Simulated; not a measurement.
# Be2C: stress in a strained cell

Aim: deform Be2C (equal xy, yz and zx engineering shear strains of +2 %) and compute stress, forces and field gradients with LAPW, PAW and all-electron datasets made for the crystal.

Program: an electronic-structure code. Level of theory: DFT LDA, scalar-relativistic. These are calculated values, not measurements.

## Step 1: Starting point

It takes space group Fm-3m (No. 225, cubic). The conventional cell has a = 4.330 Å, b = 4.330 Å, c = 4.330 Å, α = 90.00°, β = 90.00°, γ = 90.00°. Around Be (site symmetry -43m) lie 4 C at 1.87 Å. C (site symmetry m-3m) has 8 Be at 1.87 Å in its first shell of neighbours.

Coordinates:

```cif
data_structure
_symmetry_space_group_name_H-M 'Fm-3m'
_symmetry_Int_Tables_number 225
_cell_length_a 4.3300
_cell_length_b 4.3300
_cell_length_c 4.3300
_cell_angle_alpha 90.000
_cell_angle_beta 90.000
_cell_angle_gamma 90.000
_cell_volume 81.18
loop_
_atom_site_label
_atom_site_type_symbol
_atom_site_symmetry_multiplicity
_atom_site_Wyckoff_symbol
_atom_site_fract_x
_atom_site_fract_y
_atom_site_fract_z
_atom_site_occupancy
Be1 Be 8 c 0.25000 0.75000 0.75000 1
C1 C 4 a 0.00000 0.00000 0.00000 1
```

The file gives the conventional cell by its symmetry; the runs use the cell typed in the input.

Atoms are numbered in the order of the input: Be1, Be2, C3.

## Step 2: After the deformation

Space group Fm-3m before, R-3m after.

## Step 3: Full-potential LAPW

Contents of input.yaml:

```yaml
crystal:
  lattice:
    - [0.0433, 2.18665, 2.18665]
    - [2.18665, 0.0433, 2.18665]
    - [2.18665, 2.18665, 0.0433]
  atoms:
    - { symbol: Be, position: [0.25, 0.25, 0.25] }
    - { symbol: Be, position: [0.75, 0.75, 0.75] }
    - { symbol: C, position: [0.0, 0.0, 0.0] }
kpoints:
  mp_grid: { grid: [14, 14, 14] }
  band_path:
    path:
      - [0.0, 0.0, 0.0]
      - [0.5, 0.5, 0.5]
      - [0.2451701269, 0.5, 0.7548298731]
      - [-0.2451701269, 0.2451701269, 0.5]
      - [0.0, 0.0, 0.5]
      - [0.0, 0.0, 0.0]
      - [-0.3725850634, 0.0, 0.3725850634]
      - [0.0, 0.3725850634, 0.6274149366]
      - [0.0, 0.5, 0.5]
    npoints: 5
scf:
  occupations: { method: fermi_dirac, width: 0.08 }
hamiltonian:
  xc: lda
  pseudopotentials: { kind: all_electron, lapw: { basis_error: 0.0005 } }
output:
  forces: true
  stress: true
  eigenvalues: true
```

Launch:

```console
$ dft run input.yaml --threads 1 --pin off --max-ram 4096MiB --backend cpu --events-out ev --progress --plain --runs-dir out
```

What it wrote:

```text
LAPW: plane waves up to 9.150 Å⁻¹, error target 5.0e-4 eV per atom; small_component_spin mean_spin; Be in spheres of 0.872 Å, 4 of its electrons in bands, Dirac shells []; C in spheres of 0.990 Å, 6 of its electrons in bands, Dirac shells []
Engine: dft
Pseudopotentials: kind: all_electron
Pseudopotential: Be, LAPW, valence charge 4, Koelling and Harmon's equation, gaussian nucleus
Pseudopotential: C, LAPW, valence charge 6, Koelling and Harmon's equation, gaussian nucleus
Functional definition: SPW92
  exchange = slater_x
  correlation = pw_c
Crystal: 3 atoms, lattice volume = 20.290 Å³
Basis set: ecut = 318.9534903196192 eV, 271 PW (Γ), FFT grids on a1−a3, a2−a3, a3, exchange–correlation at level 2
Bands: 11, of which v1, the nominal top of the filled ones, is band 7 counted from 1 (6 counted from 0)
Symmetry: 12 space group operations
Space group: R-3m (ITA 166), of the structure as read, at distance tolerance 2.7e-5 Å
k-points: 288 of 2744
Non-local potential: Be, projectors of the file, none
Non-local potential: C, projectors of the file, none
Initial density: superposition of atomic densities (chi_scale 0.1, normalization cell, long waves kept (reshape's long-wave potential 0.00 eV rms))
Initial wavefunctions: plane waves of lowest kinetic energy (no species holds an atomic orbital)
Functional: x = slater, c = lda
iter 1 solved again at ethr=1.93e-2 eV; its pass at ethr=1.00e-1 eV (dr2=2.70e0 eV) is discarded
SCF iter   1: F=—  HF=-1825.804533 eV  |F-HF|=—  |Δ(HF+E_count)|=         —  Δρ=1.03e-1  dr2=2.70e0  ethr=1.93e-2  ⟨swp⟩=2.0  Hψ=24201  notcnv=0
preconditioner: auto → none  [insulator: Δε(μ)=2.790 eV  Ē_g=14.401 eV  σ=0.080 eV  W_gap=1.00  n_scr=8 (ndim 8)  ℏωp=23.3 eV  f_vac=0.000  D(μ)=0.00/eV (n_scr^D=0)  ε∞_Penn≈3.6]
iter 2 solved again at ethr=6.92e-4 eV; its pass at ethr=1.93e-2 eV (dr2=9.69e-2 eV) is discarded
SCF iter   2: F=—  HF=-1824.737626 eV  |F-HF|=—  |Δ(HF+E_count)|=    1.07e0  Δρ=2.53e-2  dr2=9.70e-2  ethr=6.92e-4  ⟨swp⟩=2.1  Hψ=16923  notcnv=0
SCF iter   3: F=—  HF=-1824.652134 eV  |F-HF|=—  |Δ(HF+E_count)|=   8.55e-2  Δρ=1.15e-2  dr2=2.81e-2  ethr=6.92e-4  ⟨swp⟩=2.2  Hψ=9580  notcnv=0
SCF iter   4: F=—  HF=-1824.643080 eV  |F-HF|=—  |Δ(HF+E_count)|=   9.05e-3  Δρ=8.21e-4  dr2=1.57e-4  ethr=2.01e-4  ⟨swp⟩=2.0  Hψ=8392  notcnv=0
SCF iter   5: F=—  HF=-1824.643054 eV  |F-HF|=—  |Δ(HF+E_count)|=   2.62e-5  Δρ=8.84e-5  dr2=6.60e-7  ethr=1.12e-6  ⟨swp⟩=2.0  Hψ=8364  notcnv=0
SCF iter   6: F=-1824.643054 eV  HF=-1824.643054 eV  |F-HF|=9.80e-10  |Δ(HF+E_count)|=   3.11e-7  Δρ=8.89e-6  dr2=6.19e-9  ethr=4.72e-9  ⟨swp⟩=3.0  Hψ=9222  notcnv=0
SCF 1 converged in 6 iterations: F = -1824.643054 eV  dr2 = 6.19e-9
NSCF: frozen V_eff on 41 k-points
SCF converged after 6 iterations
Free energy (F): -1824.643054 eV
Harris-Foulkes:  -1824.643054 eV  (|F-HF|=9.80e-10)
Internal energy: -1824.643050 eV  (E = F + TS)
E sigma→0 (E₀):  -1824.643052 eV
Entropy (-TS):   -0.000004 eV (-0.001 meV/atom)
Fermi energy:    10.467067 eV
--- Per-component energies (eV) ---
  E_band       = -829.062201
  E_kinetic    = 1807.092205
  E_xc         = -289.127914
  E_electrostatic = -3342.607340  (all electrons and nuclei)
  E_smearing   = -0.000004  (= −TS)
  E_closure    = 0.000000  (closes the sum)
  E_atoms      = -1805.181494  (free atoms, spherical and without spin; not in F)
  Σ components = -1824.643054   (vs F -1824.643054, Δ=0.00e0)
  Basis errors (estimates in eV, not in F): energy 2.6e-4 per atom: plane waves 2.4e-4 (1.4e-4 summed), levels above the bands 6.6e-48, relativity 2.8e-9, radial functions 1.8e-5, core shells 0.0e0; eigenvalues (radial functions only) 1.0e-5; not estimated: angular momenta, meshes, grids; target (lapw.basis_error) 5.0e-4; muffin-tin radii Be 0.872 Å, C 0.990 Å
--- Forces (eV/Å), atoms counted from 1 ---
  atom   1  Be     0.05715495     0.05715495     0.05715495
  atom   2  Be    -0.05715495    -0.05715495    -0.05715495
  atom   3  C      0.00000000    -0.00000000     0.00000000
  max |Σ_I F_I| component: 1.39e-17 eV/Å
--- Stress (GPa, compression-positive) ---
       -8.508823      -3.929236      -3.929236
       -3.929236      -8.508823      -3.929236
       -3.929236      -3.929236      -8.508823
  P = ⅓ Tr σ = -8.5088 GPa (-85.088 kbar)
--- Band table (eV; the first three rows and the last of 288) ---
  k-point 0: bands = ["-251.8867", "-88.2516", "-88.2120", "-5.0236", "9.7298", "9.8900", "9.8900", "13.3607", "14.0788", "14.0788", "16.8011"]
  k-point 1: bands = ["-251.8867", "-88.2510", "-88.2124", "-4.9418", "9.1448", "9.5749", "9.7144", "13.6268", "14.3216", "14.5353", "16.9828"]
  k-point 2: bands = ["-251.8867", "-88.2495", "-88.2138", "-4.6976", "7.6360", "9.1766", "9.3101", "14.2035", "14.8548", "15.2860", "17.4851"]
  k-point 287: bands = ["-251.8867", "-88.2314", "-88.2314", "-2.3279", "1.0793", "8.1879", "8.1879", "15.0324", "15.0324", "17.3121", "19.6540"]
```

It took 29 s on 1 thread of Arm Neoverse V1, shared host; peak memory 0.52 GiB.

In short: pressure -8.51 GPa; gap 1.12 eV, indirect from Γ to F; largest force 0.099 eV/Å.

## Step 4: Frozen-core PAW

Contents of input.yaml:

```yaml
crystal:
  lattice:
    - [0.0433, 2.18665, 2.18665]
    - [2.18665, 0.0433, 2.18665]
    - [2.18665, 2.18665, 0.0433]
  atoms:
    - { symbol: Be, position: [0.25, 0.25, 0.25] }
    - { symbol: Be, position: [0.75, 0.75, 0.75] }
    - { symbol: C, position: [0.0, 0.0, 0.0] }
kpoints:
  mp_grid: { grid: [14, 14, 14] }
scf:
  occupations: { method: fermi_dirac, width: 0.08 }
hamiltonian:
  xc: lda
  pseudopotentials: { kind: paw }
output:
  forces: true
  stress: true
  eigenvalues: true
  efg: { contact_densities: true }
  write_density: true
  write_potential: true
  elf: true
  volumetric_format: npy
```

Launch:

```console
$ dft run input.yaml --threads 1 --pin off --max-ram 4096MiB --backend cpu --events-out ev --progress --plain --runs-dir out
```

What it wrote:

```text
[... 1 set-up line as earlier in the session ...]
Pseudopotentials: kind: paw
Pseudopotential: Be, paw, valence charge 2, recommended cutoff 420 eV (normal)
Pseudopotential: C, paw, valence charge 4, recommended cutoff 420 eV (normal)
[... 3 set-up lines as earlier in the session ...]
Crystal: 3 atoms, lattice volume = 20.290 Å³
Basis set: ecut = 420 eV, 399 PW (Γ)
Bands: 8, of which v1, the nominal top of the filled ones, is band 4 counted from 1 (3 counted from 0)
[... 2 set-up lines as earlier in the session ...]
k-points: 288 of 2744
Non-local potential: Be, projectors of the file, l = 0: 2, l = 1: 2, l = 2: 1
Non-local potential: C, projectors of the file, l = 0: 2, l = 1: 2, l = 2: 1
PAW form: soft (Blöchl's): semilocal exchange-correlation on the pseudo side does not see the compensation charge
PAW frozen core: Be, regenerated for the run's functional, and the local potential with it (the file was generated under x = pbe(κ = 0.804, μ = 0.2195149727645171), c = pbe(β = 0.06672455060314922))
PAW frozen core: C, regenerated for the run's functional, and the local potential with it (the file was generated under x = pbe(κ = 0.804, μ = 0.2195149727645171), c = pbe(β = 0.06672455060314922))
PAW one-centre angular grid: Be, 110 points (default); XC on 64 Gauss nodes
PAW one-centre angular grid: C, 110 points (default); XC on 64 Gauss nodes
Initial density: superposition of atomic densities (neutral atoms: chi_scale 0, normalization atom), corrected by the library's trained network
Initial wavefunctions: pseudopotential atomic-orbital guess
[... 1 set-up line as earlier in the session ...]
SCF iter   1: F=—  HF=-420.319644 eV  |F-HF|=—  |Δ(HF+E_count)|=         —  Δρ=4.49e-3  dr2=2.49e-3  ethr=1.77e-3  ⟨swp⟩=5.1  Hψ=17520  notcnv=0
preconditioner: auto → none  [insulator: Δε(μ)=1.095 eV  Ē_g=13.784 eV  σ=0.080 eV  W_gap=1.00  n_scr=0 (ndim 8)  ℏωp=23.3 eV  f_vac=0.000  D(μ)=0.00/eV (n_scr^D=0)  ε∞_Penn≈3.9]
SCF iter   2: F=—  HF=-420.318637 eV  |F-HF|=—  |Δ(HF+E_count)|=   1.01e-3  Δρ=2.24e-3  dr2=3.83e-4  ethr=3.11e-5  ⟨swp⟩=1.0  Hψ=4616  notcnv=0
SCF iter   3: F=—  HF=-420.318438 eV  |F-HF|=—  |Δ(HF+E_count)|=   1.99e-4  Δρ=6.18e-4  dr2=6.98e-5  ethr=4.79e-6  ⟨swp⟩=2.2  Hψ=3381  notcnv=0
SCF iter   4: F=—  HF=-420.318409 eV  |F-HF|=—  |Δ(HF+E_count)|=   2.94e-5  Δρ=2.60e-5  dr2=8.98e-8  ethr=8.73e-7  ⟨swp⟩=2.3  Hψ=3232  notcnv=0
iter 5 did not close the SCF: its close was put off for the readings that it lacked (scf_convergence_deferred on its scf_iter line)
SCF iter   5: F=-420.318409 eV  HF=-420.318409 eV  |F-HF|=6.64e-9  |Δ(HF+E_count)|=   5.03e-8  Δρ=6.97e-6  dr2=8.22e-9  ethr=1.12e-9  ⟨swp⟩=2.0  Hψ=3340  notcnv=0
SCF iter   6: F=-420.318409 eV  HF=-420.318409 eV  |F-HF|=1.38e-10  |Δ(HF+E_count)|=   3.13e-9  Δρ=1.10e-6  dr2=1.96e-10  ethr=1.03e-10  ⟨swp⟩=4.2  Hψ=10230  notcnv=0
SCF 1 converged in 6 iterations: F = -420.318409 eV  dr2 = 1.96e-10
SCF converged after 6 iterations
Free energy (F): -420.318409 eV
Harris-Foulkes:  -420.318409 eV  (|F-HF|=1.38e-10)
Internal energy: -420.318405 eV  (E = F + TS)
E sigma→0 (E₀):  -420.318407 eV
Entropy (-TS):   -0.000004 eV (-0.001 meV/atom)
Fermi energy:    9.990022 eV
--- Per-component energies (eV) ---
  E_band       = 23.810480
  E_kinetic    = 135.680574
  E_local      = -89.322588  (includes V_loc(G=0)·N_el)
  E_nonlocal   = 36.786783
  E_hartree    = 27.352325
  E_xc         = -88.776788
  E_vxc        = -103.367222  (∫ρ·V_xc dr)
  E_paw        = -202.049282  (= ΣΔE_a)
  E_vpaw       = -10.671839  (= ΣTr[D̂ρ^β])
  E_aug_tail   = 0.000008  (compensation charges beyond the density's cutoff)
  E_ewald      = -240.112845
  E_core_change = 0.123407  (= ΣΔE_core)
  E_smearing   = -0.000004  (= −TS)
  E_closure    = 0.000000  (closes the sum)
  Σ components = -420.318409   (vs F -420.318409, Δ=0.00e0)
--- Forces (eV/Å), atoms counted from 1 ---
  atom   1  Be     0.05734049     0.05734049     0.05734049
  atom   2  Be    -0.05734049    -0.05734049    -0.05734049
  atom   3  C     -0.00000000    -0.00000000    -0.00000000
  max |Σ_I F_I| component: 1.39e-17 eV/Å
--- Stress (GPa, compression-positive) ---
       -8.393401      -3.928898      -3.928898
       -3.928898      -8.393401      -3.928898
       -3.928898      -3.928898      -8.393401
  P = ⅓ Tr σ = -8.3934 GPa (-83.934 kbar)
--- PAW observables at the nuclei: V_zz in 10²¹ V/m², potentials from the cell's mean, atoms counted from 1 ---
  atom   1  Be V_zz =    +0.076960   η = 0.0000   by run symmetry: allowed
            electrostatic potential = -244.576292 V   contact ρ = 232.241519 e/Å³
  atom   2  Be V_zz =    +0.076960   η = 0.0000   by run symmetry: allowed
            electrostatic potential = -244.576292 V   contact ρ = 232.241519 e/Å³
  atom   3  C  V_zz =    +0.498499   η = 0.0000   by run symmetry: allowed
            electrostatic potential = -416.769283 V   contact ρ = 849.363602 e/Å³
--- Band table (eV; the first three rows and the last of 288) ---
  k-point 0: bands = ["-5.5054", "9.2511", "9.4117", "9.4117", "12.8859", "13.6042", "13.6042", "16.3158"]
  k-point 1: bands = ["-5.4235", "8.6671", "9.0965", "9.2364", "13.1517", "13.8469", "14.0603", "16.4980"]
  k-point 2: bands = ["-5.1790", "7.1587", "8.6984", "8.8326", "13.7276", "14.3797", "14.8095", "17.0019"]
  k-point 287: bands = ["-2.8060", "0.5999", "7.7094", "7.7094", "14.5581", "14.5581", "16.8307", "19.1739"]
```

It took 5.5 s on 1 thread of Arm Neoverse V1, shared host; peak memory 0.35 GiB.

Read from it: pressure -8.39 GPa; gap on the k mesh 1.12 eV; largest force 0.099 eV/Å; Vzz Be1 0.08 (η = 0.00), C3 0.50 (η = 0.00) (10²¹ V/m²).

The fields are shown in the conventional cell of this run's space group, carried over from its grid by interpolation.

Density in a lattice plane of the grid's cell (edges 3.03 and 7.65 Å, at 0.000 of the third edge), which holds Be and C.

Ten even steps from ' ' (0.05 e/Å³) to '@' (1.79 e/Å³):
```
@@##++::......::++##
==--::..      ..::--
::....          ....
  ....          ....
    ..............  
  ....::::::::::....
  ....::------::....
      ..::::::..    
        ......      
        ......      
        ......      
      ..::::::..    
  ....::------::....
  ....::::::::::....
    ..............  
  ....          ....
::....          ....
==--::..      ..::--
@@##++::......::++##
@@@@**--......--**@@
```
Columns run along the first of these edges and rows up along the second, over one cell in 10 and 20 even steps from the bottom left corner. Atoms in the plane (fractional): Be at (0.00, 0.25), Be at (0.00, 0.75), C at (0.00, 0.00).

ELF in the same plane.

Ten even steps from ' ' (0.00) to '@' (0.82):
```
++##@@@@**--**@@@@##
@@@@@@##--::--##@@@@
%%##**==::::::==**##
    ::--======--::  
    ::**######**::  
  ..++%%@@@@@@%%++..
..--**%%@@@@@@%%**--
..::==##@@@@@@##==::
  ..::==******==::..
    ..::======::..  
  ..::==******==::..
..::==##@@@@@@##==::
..--**%%@@@@@@%%**--
  ..++%%@@@@@@%%++..
    ::**######**::  
    ::--======--::  
%%##**==::::::==**##
@@@@@@##--::--##@@@@
++##@@@@**--**@@@@##
  --@@@@##==##@@@@--
```
Columns run along the first of these edges and rows up along the second, over one cell in 10 and 20 even steps from the bottom left corner. Atoms in the plane (fractional): Be at (0.00, 0.25), Be at (0.00, 0.75), C at (0.00, 0.00).

Both are smooth fields of the valence electrons: close to the nuclei they are not physical.

Maxima of ELF outside the ion cores: 0.83 in the shell around C, 0.8 Å from C; 0.83 on the C–Be line, 0.8 Å from C.

## Step 5: Datasets made for this crystal

Changes to input.yaml since step 4:

```diff
@@ -15,3 +15,3 @@
   xc: lda
-  pseudopotentials: { kind: paw }
+  pseudopotentials: { kind: all_electron, datasets: crystal }
 output:
@@ -21,5 +21 @@
   efg: { contact_densities: true }
-  write_density: true
-  write_potential: true
-  elf: true
-  volumetric_format: npy
```

Launch:

```console
$ dft run input.yaml --threads 1 --pin off --max-ram 4096MiB --backend cpu --events-out ev --progress --plain --runs-dir out
```

What it wrote (excerpt; [...] marks lines left out):

```text
[...]
[... 1 set-up line as earlier in the session ...]
Pseudopotential: Be, paw, valence charge 4, recommended cutoff 340 eV (normal), Koelling and Harmon's equation, gaussian nucleus
Pseudopotential: C, paw, valence charge 4, recommended cutoff 340 eV (normal), Koelling and Harmon's equation, gaussian nucleus
[... 1 set-up line as earlier in the session ...]
[...]
Crystal: 3 atoms, lattice volume = 20.290 Å³
Basis set: ecut = 340 eV, 289 PW (Γ)
Bands: 8, of which v1, the nominal top of the filled ones, is band 4 counted from 1 (3 counted from 0)
[... 2 set-up lines as earlier in the session ...]
k-points: 288 of 2744
[...]
SCF iter   1: F=—  HF=-1825.371237 eV  |F-HF|=—  |Δ(HF+E_count)|=         —  Δρ=1.16e-1  dr2=3.41e0  ethr=4.25e-2  ⟨swp⟩=2.0  Hψ=14531  notcnv=0
[...]
  atom   3  C      0.00000000    -0.00000000    -0.00000000
[...]
--- Stress (GPa, compression-positive) ---
       -8.512854      -3.928782      -3.928782
       -3.928782      -8.512854      -3.928782
       -3.928782      -3.928782      -8.512854
  P = ⅓ Tr σ = -8.5129 GPa (-85.129 kbar)
  It holds what live shells' own plane waves past their cutoff add
--- PAW observables at the nuclei: V_zz in 10²¹ V/m², potentials from the cell's mean, atoms counted from 1 ---
  atom   1  Be V_zz =    +0.077834   η = 0.0000   by run symmetry: allowed
            electrostatic potential = -242.627919 V   contact ρ = 232.271394 e/Å³
  atom   2  Be V_zz =    +0.077834   η = 0.0000   by run symmetry: allowed
            electrostatic potential = -242.627919 V   contact ρ = 232.271394 e/Å³
  atom   3  C  V_zz =    +0.496736   η = 0.0000   by run symmetry: allowed
            electrostatic potential = -414.730455 V   contact ρ = 849.508793 e/Å³
--- Band table (eV; the first three rows and the last of 288) ---
  k-point 0: bands = ["-5.0237", "9.7296", "9.8898", "9.8898", "13.3607", "14.0788"]
[...]
```

Wall time 14 s (1 thread of Arm Neoverse V1, shared host); peak memory 0.48 GiB.

This run gives: pressure -8.51 GPa; gap on the k mesh 1.12 eV; largest force 0.099 eV/Å; Vzz Be1 0.08 (η = 0.00), C3 0.50 (η = 0.00) (10²¹ V/m²).

## Step 6: Side by side

Stress (GPa, compression positive):

```tsv
method	xx	yy	zz	yz	xz	xy
LAPW	-8.51	-8.51	-8.51	-3.93	-3.93	-3.93
PAW	-8.39	-8.39	-8.39	-3.93	-3.93	-3.93
crystal datasets	-8.51	-8.51	-8.51	-3.93	-3.93	-3.93
```

Forces (eV/Å):

```tsv
atom	LAPW x	LAPW y	LAPW z	PAW x	PAW y	PAW z	crystal datasets x	crystal datasets y	crystal datasets z
Be1	0.057	0.057	0.057	0.057	0.057	0.057	0.057	0.057	0.057
Be2	-0.057	-0.057	-0.057	-0.057	-0.057	-0.057	-0.057	-0.057	-0.057
C3	0.000	0.000	0.000	0.000	0.000	0.000	0.000	0.000	0.000
```

```
          method  pressure (GPa)  gap on the k mesh (eV)  largest force (eV/Å)  Vzz Be1 (10²¹ V/m²)  Vzz C3 (10²¹ V/m²)  SCF cycles, by the record's count
            LAPW           -8.51                    1.12                 0.099                    –                   –                                  6
             PAW           -8.39                    1.12                 0.099                 0.08                0.50                                  6
crystal datasets           -8.51                    1.12                 0.099                 0.08                0.50                                  7
```

## Step 7: Outcome

```
                                 quantity                                              value
                                 pressure  LAPW -8.51, PAW -8.39, crystal datasets -8.51 GPa
largest shear or deviatoric stress (LAPW)                                           3.93 GPa
```

The largest part of the stress beyond the pressure is 3.93 GPa in size; the atoms are carried along and not relaxed. No run of the undeformed cell stands beside it, so pressure and stress hold what the given cell had before the change, as far as its symmetry allows. PAW: stress within 0.12 GPa of LAPW, forces within 1 meV/Å. Crystal datasets: stress within 0.01 GPa of LAPW, forces within 1 meV/Å.
